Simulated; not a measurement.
Computed with DFT PBE, scalar-relativistic, plane waves, PAW, and for the lanthanide a 4f-in-core norm-conserving potential. Settings: cutoff 770 eV, Γ-centred meshes spaced at most about 0.3 Å⁻¹, and about 0.25 Å⁻¹ or finer for metals (2π included), Gaussian smearing. No spin polarisation.

All energies are static (0 K, no zero-point motion).

Compare these two cells of ErB2C2, each relaxed at this level.

1.

```cif
data_structure
_symmetry_space_group_name_H-M 'P4/mbm'
_symmetry_Int_Tables_number 127
_cell_length_a 5.3337
_cell_length_b 5.3337
_cell_length_c 3.5063
_cell_angle_alpha 90.000
_cell_angle_beta 90.000
_cell_angle_gamma 90.000
_cell_volume 99.75
loop_
_atom_site_label
_atom_site_type_symbol
_atom_site_symmetry_multiplicity
_atom_site_Wyckoff_symbol
_atom_site_fract_x
_atom_site_fract_y
_atom_site_fract_z
_atom_site_occupancy
Er1 Er 2 a 0.00000 0.00000 0.00000 1
B1 B 4 h 0.36350 0.86350 0.50000 1
C1 C 4 h 0.16212 0.66212 0.50000 1
```

2.

```cif
data_structure
_symmetry_space_group_name_H-M 'Fddd:1'
_symmetry_Int_Tables_number 70
_cell_length_a 5.9593
_cell_length_b 7.5579
_cell_length_c 7.7076
_cell_angle_alpha 90.000
_cell_angle_beta 90.000
_cell_angle_gamma 90.000
_cell_volume 347.15
loop_
_atom_site_label
_atom_site_type_symbol
_atom_site_symmetry_multiplicity
_atom_site_Wyckoff_symbol
_atom_site_fract_x
_atom_site_fract_y
_atom_site_fract_z
_atom_site_occupancy
Er1 Er 8 a 0.00000 0.00000 0.00000 1
B1 B 16 f 0.50000 0.14141 0.00000 1
C1 C 16 g 0.75000 0.25000 0.07271 1
```

Question: Which would you expect to be lower, and how large is the difference?

Answer: Cell 1 is lower, by 0.56 eV/atom. Cell 1 has space group P4/mbm (No. 127), 10.0 Å³/atom and no gap on its mesh; cell 2 has space group Fddd (No. 70), 8.7 Å³/atom and no gap. The shortest distance is 1.52 Å (B–C) in cell 1 and 1.73 Å (B–C) in cell 2. The lower one is the more open, so pressure narrows the difference. In cell 1, around Er lie 8 C at 2.66 Å and 8 B at 2.71 Å; B is surrounded by 3 C at 1.52–1.60 Å, 1 B at 2.06 Å and 4 Er at 2.71 Å; C has 3 B at 1.52–1.60 Å, 1 C at 2.45 Å and 4 Er at 2.66 Å. In cell 2, Er is surrounded by 6 C at 2.47–2.49 Å and 6 B at 2.57–2.71 Å; B is surrounded by 4 C at 1.73–1.79 Å, 1 B at 2.14 Å, 2 B at 2.45 Å and 3 Er at 2.57–2.71 Å; around C lie 4 B at 1.73–1.79 Å and 3 Er at 2.47–2.49 Å. Origin: cell 1, reached from a cell as deposited in COD; cell 2, invented.

Cells relaxed within their symmetry can be saddle points.

The lanthanide is trivalent by construction, without f bands, f moments or other valences.
